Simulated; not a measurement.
CuCl, DFT, PBE, PAW with the program's default frozen-core files, scalar-relativistic, run on 1 thread of Arm Neoverse V1 on a shared host.

The cell is COD entry 9008865, as deposited and not checked against the literature; nothing was relaxed. The listed cell was then made from it by scaling, straining or moving an atom.

Command: `dft run input.yaml --threads 1 --pin off --max-ram 6144MiB --backend cpu --events-out ev --progress --plain --runs-dir out`

```yaml
crystal:
  lattice:
    - [3.8318002848, 0.0, 0.0]
    - [-1.9159001424, 3.3184363889, 0.0]
    - [0.0, 0.0, 6.42]
  atoms:
    - { symbol: Cu, position: [0.3333333333, 0.6666666667, 0.0] }
    - { symbol: Cu, position: [0.6666666667, 0.3333333333, 0.5] }
    - { symbol: Cl, position: [0.3333333333, 0.6666666667, 0.385] }
    - { symbol: Cl, position: [0.6666666667, 0.3333333333, 0.885] }
kpoints:
  mp_grid: { grid: [12, 12, 7] }
scf:
  occupations: { method: fermi_dirac, width: 0.03 }
hamiltonian:
  xc: pbe
  pseudopotentials: { kind: paw }
output:
  forces: true
  stress: true
  eigenvalues: true
  efg: { contact_densities: true }
```

How large is the problem that the program sets up?

76 irreducible k-points, 1629 plane waves at Γ, 32 bands.

Estimate the wall time and the peak memory.

20 s of wall time for 7 SCF iterations, with a peak of 0.41 GiB. Times on shared machines scatter by tens of per cent.

And the same cell and mesh by all-electron PAW (datasets made for this crystal), asked for forces, stress, eigenvalues, efg, on the same hardware?

59 s, peak memory 0.94 GiB.
